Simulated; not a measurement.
Turn this script for the Python package of the program (0.2.0) into the input file that the command-line program reads.

Script `vcrelax.py`:
```python
'''Variable-cell relaxation of GaAs.'''

import argparse

import dft
from ase import Atoms
from ase.io import write
from ase.neighborlist import neighbor_list
import numpy as np

parser = argparse.ArgumentParser(description='Variable-cell relaxation of GaAs.')
parser.add_argument('--xc', required=True, help='exchange-correlation functional')
parser.add_argument('--kgrid', type=int, nargs=3, default=[6, 6, 4], help='k-point sampling')
parser.add_argument('--fmax', type=float, required=True, help='force threshold (eV/A)')
args = parser.parse_args()

def edges_and_angles(cell):
    cell = np.asarray(cell)
    a, b, c = np.linalg.norm(cell, axis=1)
    cosines = cell[1] @ cell[2] / (b * c), cell[0] @ cell[2] / (a * c), cell[0] @ cell[1] / (a * b)
    return (a, b, c, *np.degrees(np.arccos(cosines)))

atoms = Atoms(
    ['Ga', 'Ga', 'As', 'As'],
    scaled_positions=[
        [1 / 3, 2 / 3, 0.9999841],
        [2 / 3, 1 / 3, 0.4999841],
        [1 / 3, 2 / 3, 0.3740159],
        [2 / 3, 1 / 3, 0.8740159],
    ],
    cell=[
        [3.99359044, 0.0, 0.0],
        [-1.99679522, 3.45855078, 0.0],
        [0.0, 0.0, 6.58610919],
    ],
    pbc=True,
)
system = dft.Crystal.from_ase(atoms)

# edges free, angles fixed
calc = (
    system.calculation()
    .functional(args.xc)
    .kpoints(*args.kgrid)
    .occupations(dft.OccupationsMethod.FIXED)
    .relax(force_tolerance=args.fmax, fix_cell=['angles'], stress_tolerance=0.1)
    .density()
    .band_table()
)
steps = []


def collect(event):
    if event['event'] == 'relax_step':
        steps.append(event['data'])


outcome = calc.session().plan().execute(on_event=collect)
report = outcome.report
for s in steps:
    flag = '' if s['accepted'] else '  (rejected)'
    print('step %2d  E = %.5f eV  largest force component = %.4f eV/A%s' % (s['step'], s['lagrangian_ev'], s['allowed_force_max_ev_ang'], flag))

first, last = steps[0], steps[-1]
symbols = [site.symbol for site in outcome.lattice.sites]
print(f'energy gained {first["lagrangian_ev"] - last["lagrangian_ev"]:.4f} eV in {len(steps) - 1} steps')
for label, vectors in (('before', first['cell_ang']), ('after', outcome.lattice.cell_ang)):
    print(label, 'a b c (A) {:.4f} {:.4f} {:.4f}  angles {:.2f} {:.2f} {:.2f}'.format(*edges_and_angles(vectors)), f' V = {abs(np.linalg.det(vectors)):.3f} A^3')
print('final stress xx yy zz (GPa, compression positive):', np.round(np.diag(report['stress_gpa']), 3) + 0.0)

print('relaxed fractional positions')
for site in outcome.lattice.sites:
    print(f'  {site.symbol:2s}', ' '.join(f'{v % 1:8.5f}' for v in np.round(site.position_frac, 5)))

final = Atoms(symbols, positions=last['positions_ang'], cell=outcome.lattice.cell_ang, pbc=True)
i, j, d = neighbor_list('ijd', final, 4.5)
print('neighbours within 1.15 times the shortest distance of each atom (A)')
for atom in range(len(final)):
    near = [m for m in np.argsort(d) if i[m] == atom]
    shell = [m for m in near if d[m] < 1.15 * d[near[0]]]
    print(f'{symbols[atom]}{atom} ({len(shell)}):', ', '.join(f'{symbols[j[m]]} {d[m]:.3f}' for m in shell))

relaxed = Atoms(symbols, positions=[site.position_ang for site in outcome.lattice.sites], cell=outcome.lattice.cell_ang, pbc=True)
write('relaxed.extxyz', relaxed, format='extxyz')

print('atom   start x y z (A)              end x y z (A)')
for symbol, a, b in zip(symbols, first['positions_ang'], last['positions_ang']):
    print(f'{symbol:3s}', ' '.join(f'{v:8.4f}' for v in a), '  ', ' '.join(f'{v:8.4f}' for v in b))

energy = report['free_energy_ev']
print('F of the GaAs cell: {:.6f} eV = {:.6f} Ry = {:.6f} Ha'.format(energy, energy / 13.605693, energy / 27.211386))
print('Fermi level {:.4f} eV, {} k-points, {} symmetry operations'.format(report['fermi_energy_ev'], report['n_kpoints'], report['n_symmetry_ops']))

rho = outcome.density()
total = sum(ch.density_e_per_ang3 for ch in rho.channels[:2]) if len(rho.channels) < 3 else rho.channels[0].density_e_per_ang3
print('grid', rho.dims, 'electrons', round(float(total.mean() * rho.cell_volume_ang3), 4))
profile = total.mean(axis=(1, 2))
print('planar average along grid axis 0 (e/A^3):')
print(np.array2string(profile[:: max(len(profile) // 16, 1)], precision=4))

gap = None if 'band_edges_ev' not in report else report['band_edges_ev'][1] - report['band_edges_ev'][0]
print('gap on the k mesh:', 'withheld (metal, or smearing too wide to tell)' if gap is None else f'{gap:.3f} eV')
print('lowest empty less highest filled band, by band count:', round(report['gap_by_band_count_ev'], 3), 'eV')
```

Output of `python vcrelax.py --xc lda --fmax 0.03`:
```text
DeckWarning: basis.ecutwfc = 420 eV, auto-derived from the records' recommended cutoffs: set by Ga (normal level)
DeckWarning: crystal.symmetry: narrowed to the stabiliser of the fixed cell quantities (relax.cell.fix) — unitary ops 12 → 4. The narrowing is safe, since a smaller group never makes results wrong: the run goes on under it, on as many k-points as the starting group would need, or more. Excluded: 8 operations that [...]
step  1  E = -16962.49858 eV  largest force component = 0.0005 eV/A
step  2  E = -16962.52225 eV  largest force component = 0.0091 eV/A
step  3  E = -16962.52282 eV  largest force component = 0.0046 eV/A
step  4  E = -16962.52229 eV  largest force component = 0.0046 eV/A
energy gained 0.0237 eV in 3 steps
before a b c (A) 3.9936 3.9936 6.5861  angles 90.00 90.00 120.00  V = 90.968 A^3
after a b c (A) 3.9483 3.9483 6.5066  angles 90.00 90.00 120.00  V = 87.845 A^3
final stress xx yy zz (GPa, compression positive): [ 0.056  0.056 -0.028]
relaxed fractional positions
  Ga  0.33333  0.66667  0.00007
  Ga  0.66667  0.33333  0.50007
  As  0.33333  0.66667  0.37393
  As  0.66667  0.33333  0.87393
neighbours within 1.15 times the shortest distance of each atom (A)
Ga0 (4): As 2.423, As 2.423, As 2.423, As 2.433
Ga1 (4): As 2.423, As 2.423, As 2.423, As 2.433
As2 (4): Ga 2.423, Ga 2.423, Ga 2.423, Ga 2.433
As3 (4): Ga 2.423, Ga 2.423, Ga 2.423, Ga 2.433
atom   start x y z (A)              end x y z (A)
Ga    0.0000   2.3057   6.5860      0.0000   2.2796   6.5071
Ga    1.9968   1.1529   3.2929      1.9742   1.1398   3.2538
As    0.0000   2.3057   2.4633     -0.0000   2.2796   2.4330
As    1.9968   1.1529   5.7564      1.9742   1.1398   5.6864
F of the GaAs cell: -16962.522289 eV = -1246.722404 Ry = -623.361202 Ha
Fermi level 8.3656 eV, 39 k-points, 4 symmetry operations
grid (27, 27, 45) electrons 56.0
planar average along grid axis 0 (e/A^3):
[0.1223 0.1266 0.14   0.1671 0.221  0.3325 0.5481 0.8857 1.2472 1.421
 1.2869 0.9669 0.6764 0.5255 0.5255 0.6764 0.9669 1.2869 1.421  1.2472
 0.8857 0.5481 0.3325 0.221  0.1671 0.14   0.1266]
gap on the k mesh: 0.500 eV
lowest empty less highest filled band, by band count: 0.5 eV
```
(Warnings from the package without file and line, shortened.)

`input.yaml`:
```yaml
crystal:
  lattice:
    - [3.99359044, 0.0, 0.0]
    - [-1.99679522, 3.45855078, 0.0]
    - [0.0, 0.0, 6.58610919]
  atoms:
    - { symbol: Ga, position: [0.3333333333333, 0.6666666666667, 0.9999841] }
    - { symbol: Ga, position: [0.6666666666667, 0.3333333333333, 0.4999841] }
    - { symbol: As, position: [0.3333333333333, 0.6666666666667, 0.3740159] }
    - { symbol: As, position: [0.6666666666667, 0.3333333333333, 0.8740159] }
kpoints:
  mp_grid: { grid: [6, 6, 4] }
hamiltonian:
  xc: lda
scf:
  occupations: { method: fixed }
relax:
  f_tol: 0.03
  cell: { stress_tol: 0.1, fix: [angles] }
output:
  write_density: true
  eigenvalues: true
```

Launched from the shell:
```console
$ dft run input.yaml --threads 1 --pin off --max-ram 3072MiB --backend cpu --events-out ev --progress --plain --runs-dir out
Warning: crystal.symmetry: narrowed to the stabiliser of the fixed cell quantities (relax.cell.fix) — unitary ops 12 → 4. The narrowing is safe, since a smaller group never makes results wrong: the run goes on under it, on as many k-points as the starting group would need, or more. Excluded: 8 operations that would move a fixed cell quantity at a test [...]
Engine: dft, aarch64-unknown-linux-gnu
Pseudopotentials: kind: paw
Pseudopotential: Ga, paw, valence charge 13, recommended cutoff 420 eV (normal), Ga.paw
Pseudopotential: As, paw, valence charge 15, recommended cutoff 420 eV (normal), As.paw
Functional definition: SPW92
  exchange = slater_x
  correlation = pw_c
Crystal: 4 atoms, lattice volume = 90.968 Å³
Basis set: ecut = 420 eV, 1763 PW (Γ)
Bands: 34, of which v1, the nominal top of the filled ones, is band 28 counted from 1 (27 counted from 0)
Symmetry: 4 space group operations
k-points: 39 of 144 (time reversal used)
Non-local potential: Ga, projectors of the file, l = 0: 2, l = 1: 2, l = 2: 3, l = 3: 1
Non-local potential: As, projectors of the file, l = 0: 2, l = 1: 2, l = 2: 3, l = 3: 1
PAW form: soft (Blöchl's): semilocal exchange-correlation on the pseudo side does not see the compensation charge
PAW frozen core: Ga, regenerated for the run's functional, and the local potential with it (the file was generated under x = pbe(κ = 0.804, μ = 0.2195149727645171), c = pbe(β = 0.06672455060314922))
PAW frozen core: As, regenerated for the run's functional, and the local potential with it (the file was generated under x = pbe(κ = 0.804, μ = 0.2195149727645171), c = pbe(β = 0.06672455060314922))
PAW one-centre angular grid: Ga, 590 points (default); XC on 64 Gauss nodes
PAW one-centre angular grid: As, 590 points (default); XC on 64 Gauss nodes
Initial density: superposition of atomic densities (neutral atoms: chi_scale 0, normalization atom), corrected by the library's trained network
Initial wavefunctions: pseudopotential atomic-orbital guess
Functional: x = slater, c = lda
SCF iter   1: F=—  HF=-16962.505059 eV  |F-HF|=—  |Δ(HF+E_count)|=         —  Δρ=4.68e-3  dr2=1.21e-2  ethr=1.77e-3  ⟨swp⟩=4.7  Hψ=4403  notcnv=0  defer=130
preconditioner: auto → Resta (q_TF=auto, 2.516 Å⁻¹)  ε∞=3.6  [insulator: Δε(μ)=0.216 eV  Ē_g=14.605 eV  n_scr=22 (ndim 8)  ℏωp=23.4 eV  f_vac=0.083  ε∞_Penn≈3.6]
SCF iter   2: F=—  HF=-16962.499052 eV  |F-HF|=—  |Δ(HF+E_count)|=   6.01e-3  Δρ=2.61e-3  dr2=3.07e-3  ethr=2.16e-5  ⟨swp⟩=3.0  Hψ=2810  notcnv=0  defer=154
SCF iter   3: F=—  HF=-16962.498629 eV  |F-HF|=—  |Δ(HF+E_count)|=   4.23e-4  Δρ=5.08e-4  dr2=2.07e-4  ethr=5.48e-6  ⟨swp⟩=2.0  Hψ=2049  notcnv=0  defer=154
SCF iter   4: F=—  HF=-16962.498597 eV  |F-HF|=—  |Δ(HF+E_count)|=   3.21e-5  Δρ=2.10e-4  dr2=3.32e-5  ethr=3.69e-7  ⟨swp⟩=3.0  Hψ=2432  notcnv=0  defer=151
SCF iter   5: F=—  HF=-16962.498578 eV  |F-HF|=—  |Δ(HF+E_count)|=   1.95e-5  Δρ=7.92e-5  dr2=5.71e-6  ethr=5.92e-8  ⟨swp⟩=2.0  Hψ=1968  notcnv=0  defer=59
SCF iter   6: F=—  HF=-16962.498579 eV  |F-HF|=—  |Δ(HF+E_count)|=   1.14e-6  Δρ=1.42e-5  dr2=2.42e-7  ethr=1.02e-8  ⟨swp⟩=3.0  Hψ=2037  notcnv=0  defer=59
SCF iter   7: F=-16962.498579 eV  HF=-16962.498579 eV  |F-HF|=2.92e-8  |Δ(HF+E_count)|=   1.05e-8  Δρ=4.40e-6  dr2=1.34e-8  ethr=1.79e-10  ⟨swp⟩=9.7  Hψ=6306  notcnv=0
SCF 1 converged in 7 iterations: F = -16962.498579 eV  dr2 = 1.34e-8
  greatest PAW one-centre occupation: 0.999 electrons in one spin orbital (limit 2), on the As atom at site 2 (counted from 0), in its partial waves of l = 2
relax step   1: F+E_penalty+E_count = -16962.49857897 eV  Δ(F+E_penalty+E_count) = +0.000e0 eV  max|allowed force component| = 5.142e-4 eV/Å  Δτ_max = 0.0000 Å  P = -2.372 GPa  Ω = 90.968 Å³  fix = [alpha, beta, gamma]  reactions: gamma -0.000 GPa/rad  (7 SCF iters, dr2 threshold 1.00e-7 eV, accepted)
Crystal: 4 atoms, lattice volume = 88.306 Å³
Basis set: ecut = 420 eV, 1761 PW (Γ)
Initial density: handed on by an earlier stage of this run
Initial wavefunctions: those handed on with the density
iter 1 solved again at ethr=3.23e-6 eV; its pass at ethr=3.10e-3 eV (dr2=1.81e-3 eV) is discarded
SCF iter   1: F=—  HF=-16962.522829 eV  |F-HF|=—  |Δ(HF+E_count)|=         —  Δρ=1.26e-3  dr2=1.83e-3  ethr=3.23e-6  ⟨swp⟩=1.9  Hψ=5632  notcnv=0  defer=142
preconditioner: auto → Resta (q_TF=auto, 2.529 Å⁻¹)  ε∞=3.6  [insulator: Δε(μ)=0.472 eV  Ē_g=14.736 eV  n_scr=22 (ndim 8)  ℏωp=23.7 eV  f_vac=0.065  ε∞_Penn≈3.6]
SCF iter   2: F=—  HF=-16962.522424 eV  |F-HF|=—  |Δ(HF+E_count)|=   4.05e-4  Δρ=7.54e-4  dr2=6.75e-4  ethr=3.23e-6  ⟨swp⟩=1.0  Hψ=1266  notcnv=0  defer=67
SCF iter   3: F=—  HF=-16962.522262 eV  |F-HF|=—  |Δ(HF+E_count)|=   1.62e-4  Δρ=1.28e-4  dr2=2.29e-5  ethr=1.21e-6  ⟨swp⟩=2.3  Hψ=1850  notcnv=0  defer=111
SCF iter   4: F=—  HF=-16962.522247 eV  |F-HF|=—  |Δ(HF+E_count)|=   1.54e-5  Δρ=7.06e-5  dr2=4.56e-6  ethr=4.08e-8  ⟨swp⟩=2.0  Hψ=2358  notcnv=0  defer=60
SCF iter   5: F=-16962.522249 eV  HF=-16962.522248 eV  |F-HF|=6.69e-8  |Δ(HF+E_count)|=   1.72e-6  Δρ=1.12e-5  dr2=1.46e-7  ethr=7.14e-10  ⟨swp⟩=7.3  Hψ=6716  notcnv=0
SCF 2 converged in 5 iterations: F = -16962.522249 eV  dr2 = 1.46e-7
  greatest PAW one-centre occupation: 0.999 electrons in one spin orbital (limit 2), on the As atom at site 3 (counted from 0), in its partial waves of l = 2
relax step   2: F+E_penalty+E_count = -16962.52224855 eV  Δ(F+E_penalty+E_count) = -2.367e-2 eV  max|allowed force component| = 9.078e-3 eV/Å  Δτ_max = 0.0011 Å  P = -0.352 GPa  Ω = 88.306 Å³  energy of the carried Pulay correction = +4.912e-4 eV  fix = [alpha, beta, gamma]  reactions: gamma -0.000 GPa/rad  (5 SCF iters, dr2 threshold 4.00e-7 eV, accepted)
Crystal: 4 atoms, lattice volume = 87.845 Å³
iter 1 solved again at ethr=1.33e-7 eV; its pass at ethr=3.10e-3 eV (dr2=7.45e-5 eV) is discarded
SCF iter   1: F=—  HF=-16962.522842 eV  |F-HF|=—  |Δ(HF+E_count)|=         —  Δρ=2.86e-4  dr2=7.49e-5  ethr=1.33e-7  ⟨swp⟩=2.0  Hψ=5412  notcnv=0  defer=154
preconditioner: auto → Resta (q_TF=auto, 2.531 Å⁻¹)  ε∞=3.6  [insulator: Δε(μ)=0.501 eV  Ē_g=14.753 eV  n_scr=22 (ndim 8)  ℏωp=23.8 eV  f_vac=0.067  ε∞_Penn≈3.6]
SCF iter   2: F=—  HF=-16962.522825 eV  |F-HF|=—  |Δ(HF+E_count)|=   1.70e-5  Δρ=1.64e-4  dr2=2.70e-5  ethr=1.33e-7  ⟨swp⟩=1.1  Hψ=1269  notcnv=0  defer=154
SCF iter   3: F=—  HF=-16962.522819 eV  |F-HF|=—  |Δ(HF+E_count)|=   6.25e-6  Δρ=2.88e-5  dr2=1.05e-6  ethr=4.83e-8  ⟨swp⟩=2.5  Hψ=1984  notcnv=0  defer=154
SCF iter   4: F=-16962.522818 eV  HF=-16962.522818 eV  |F-HF|=4.98e-8  |Δ(HF+E_count)|=   6.22e-7  Δρ=1.55e-5  dr2=2.11e-7  ethr=6.51e-10  ⟨swp⟩=8.4  Hψ=6618  notcnv=0
SCF 3 converged in 4 iterations: F = -16962.522818 eV  dr2 = 2.11e-7
relax step   3: F+E_penalty+E_count = -16962.52281833 eV  Δ(F+E_penalty+E_count) = -5.698e-4 eV  max|allowed force component| = 4.611e-3 eV/Å  Δτ_max = 0.0017 Å  P = +0.030 GPa  Ω = 87.845 Å³  energy of the carried Pulay correction = +5.778e-4 eV  fix = [alpha, beta, gamma]  reactions: gamma -0.000 GPa/rad  (4 SCF iters, dr2 threshold 3.64e-7 eV, accepted)
Initial wavefunctions: pseudopotential atomic-orbital guess (no wavefunctions were taken with the density)
[... 2 lines left out ...]
preconditioner: auto → Resta (q_TF=auto, 2.531 Å⁻¹)  ε∞=3.6  [insulator: Δε(μ)=0.500 eV  Ē_g=14.754 eV  n_scr=22 (ndim 8)  ℏωp=23.8 eV  f_vac=0.068  ε∞_Penn≈3.6]
SCF iter   2: F=—  HF=-16962.522289 eV  |F-HF|=—  |Δ(HF+E_count)|=   1.07e-6  Δρ=2.47e-5  dr2=2.71e-7  ethr=7.40e-10  ⟨swp⟩=2.1  Hψ=2121  notcnv=0  defer=71
SCF iter   3: F=—  HF=-16962.522289 eV  |F-HF|=—  |Δ(HF+E_count)|=   4.22e-8  Δρ=6.58e-6  dr2=3.22e-8  ethr=4.84e-10  ⟨swp⟩=2.0  Hψ=1657  notcnv=0  defer=71
SCF iter   4: F=—  HF=-16962.522289 eV  |F-HF|=—  |Δ(HF+E_count)|=   4.57e-9  Δρ=2.07e-6  dr2=5.22e-9  ethr=5.75e-11  ⟨swp⟩=2.5  Hψ=2399  notcnv=0  defer=71
SCF iter   5: F=—  HF=-16962.522289 eV  |F-HF|=—  |Δ(HF+E_count)|=   1.10e-9  Δρ=1.15e-6  dr2=1.45e-9  ethr=9.32e-12  ⟨swp⟩=3.0  Hψ=2359  notcnv=0  defer=71
SCF iter   6: F=-16962.522289 eV  HF=-16962.522289 eV  |F-HF|=1.46e-11  |Δ(HF+E_count)|=  7.35e-10  Δρ=2.46e-7  dr2=7.85e-11  ethr=1.00e-12  ⟨swp⟩=8.4  Hψ=6924  notcnv=0
SCF 4 converged in 6 iterations: F = -16962.522289 eV  dr2 = 7.85e-11
relax step   4: F+E_penalty+E_count = -16962.52228897 eV  Δ(F+E_penalty+E_count) = +5.294e-4 eV  max|allowed force component| = 4.604e-3 eV/Å  Δτ_max = 0.0000 Å  P = +0.028 GPa  Ω = 87.845 Å³  fix = [alpha, beta, gamma]  reactions: gamma -0.000 GPa/rad  stress off target by 5.59e-2 GPa on what of the cell is left free  SCF on the basis re-selected at this [...]
basis re-selected at this cell: Δ(F+E_penalty+E_count) = +5.294e-4 eV, ΔP = -0.002 GPa vs the last step (what re-selecting the basis moved, of the pressure what is left beyond the Pulay correction that the steps carried, after the strain that the cell walked since its last selection, with what the two solves' SCF thresholds leave and, on support functions, [...]
SCF converged after 6 iterations
Free energy (F): -16962.522289 eV
Harris-Foulkes:  -16962.522289 eV  (|F-HF|=1.46e-11)
Internal energy: -16962.522289 eV  (E = F + TS)
E sigma→0 (E₀):  -16962.522289 eV
Fermi energy:    8.365559 eV
--- Per-component energies (eV) ---
  E_band       = -628.920921
  E_kinetic    = 442.072005
  E_local      = -7786.484746  (includes V_loc(G=0)·N_el)
  E_nonlocal   = -476.907808
  E_hartree    = 3922.613969
  E_xc         = -296.606876
  E_vxc        = -277.788948  (∫ρ·V_xc dr)
  E_paw        = -7333.683444  (= ΣΔE_a)
  E_vpaw       = -375.038504  (= ΣTr[D̂ρ^β])
  E_aug_tail   = -0.000219  (compensation charges beyond the density's cutoff)
  E_ewald      = -5441.132589
  E_core_change = 7.607420  (= ΣΔE_core)
  E_smearing   = -0.000000  (= −TS)
  E_closure    = 0.000000  (closes the sum)
  Σ components = -16962.522289   (vs F -16962.522289, Δ=0.00e0)
--- Forces (eV/Å), atoms counted from 1 ---
  atom   1  Ga     0.00000001    -0.00000000    -0.00460359
  atom   2  Ga    -0.00000001     0.00000000    -0.00460359
  atom   3  As    -0.00000002     0.00000001     0.00460351
  atom   4  As     0.00000002    -0.00000001     0.00460351
  max |Σ_I F_I| component: 1.70e-7 eV/Å
--- Stress (GPa, compression-positive) ---
        0.055860       0.000001       0.000000
        0.000001       0.055862       0.000000
        0.000000       0.000000      -0.027647
  P = ⅓ Tr σ = 0.0280 GPa (0.280 kbar)
--- Band table (eV; the first three rows and the last of 39) ---
  k-point 0: bands = ["-27.0593", "-27.0590", "-27.0545", "-27.0545", "-27.0538", "-27.0538", "-27.0441", "-27.0441", "-27.0435", "-27.0435", "-6.7915", "-6.7032", "-6.6982", "-6.6982", "-6.6840", "-6.6840", "-6.6244", "-6.6244", "-6.6110", "-6.6110", "-4.7355", "-2.9018", "1.3999", "7.0524", "7.0524", "8.1664", "8.3656", "8.3656", "8.8651", "8.9942", "11.7868", "11.7868", "12.1810", "13.7702"]
  k-point 1: bands = ["-27.0592", "-27.0590", "-27.0544", "-27.0544", "-27.0539", "-27.0539", "-27.0440", "-27.0440", "-27.0436", "-27.0436", "-6.7797", "-6.7177", "-6.6965", "-6.6965", "-6.6865", "-6.6865", "-6.6221", "-6.6221", "-6.6126", "-6.6126", "-4.5479", "-3.3113", "2.1758", "6.1661", "7.2045", "7.2045", "8.1154", "8.1154", "9.1950", "10.1426", "12.0301", "12.0301", "12.3153", "13.3679"]
  k-point 2: bands = ["-27.0591", "-27.0591", "-27.0541", "-27.0541", "-27.0541", "-27.0541", "-27.0438", "-27.0438", "-27.0438", "-27.0438", "-6.7500", "-6.7500", "-6.6919", "-6.6919", "-6.6919", "-6.6919", "-6.6169", "-6.6169", "-6.6169", "-6.6169", "-4.0218", "-4.0218", "3.9575", "3.9575", "7.6147", "7.6147", "7.6147", "7.6147", "9.7521", "9.7521", "12.6319", "12.6319", "12.6319", "12.6319"]
  k-point 38: bands = ["-27.0584", "-27.0584", "-27.0544", "-27.0544", "-27.0536", "-27.0536", "-27.0440", "-27.0440", "-27.0428", "-27.0428", "-6.8057", "-6.8057", "-6.6725", "-6.6725", "-6.6652", "-6.6652", "-6.6269", "-6.6269", "-6.6098", "-6.6098", "-2.5341", "-2.5341", "1.3982", "1.3982", "6.0451", "6.0451", "6.1641", "6.1641", "9.5365", "9.5365", "11.1806", "11.1806", "15.2216", "15.2216"]
--- Relaxed structure (3 steps of the walk, 3 accepted, 1 SCFs on fresh bases) ---
  F+E_penalty+E_count = -16962.52228897 eV   max|allowed force component| = 4.604e-3 eV/Å   (the final SCF, on the basis selected at the relaxed cell)
  cell:  # Å, volume = 87.8450 Å³
    - [3.948340926299344, -1.1011608690489339e-18, 4.824276536569541e-81]
    - [-1.974170463149672, 3.419363544977014, -1.1930853660346223e-81]
    - [7.956051698195377e-81, 2.3214392504376864e-81, 6.506643195519593]
  atoms:
    - { symbol: Ga, position: [0.3333333368438657, 0.6666666631561347, 1.00006857021922] }
    - { symbol: Ga, position: [0.6666666631561345, 0.3333333368438656, 0.50006857021922] }
    - { symbol: As, position: [0.33333332959852535, 0.6666666704014749, 0.37393142978077987] }
    - { symbol: As, position: [0.6666666704014748, 0.3333333295985253, 0.8739314297807796] }
```

Reading the output:
- Total energies depend on the potentials; only differences at equal settings carry meaning. A total without «per atom» is that of the cell as typed.
- Semilocal gaps usually lie well under measured ones.
- With fixed filling the reported Fermi level is the top filled level among the k-points of the SCF.
- Only differences from the Fermi energy are physical; the zero of the scale is a convention.
- Energies along a relaxation are free energies. Rows at an unchanged volume are solved on a plane-wave basis chosen afresh for that cell, so the energy jumps there and such rows are no steps of the walk.
- Densities and potentials on the grid are those of the valence electrons, and inside the cores they hang on the potentials used.
- This cell is a computed structure, which may not be the phase found in nature.
- Gaps and levels are Kohn-Sham values on a finite set of k-points, without spin-orbit coupling.
- It ran for 42 s on 1 thread of Arm Neoverse V2, on a shared host, peak memory 0.49 GiB.

(Lines on the test bed's own set-up are left out of the output.)
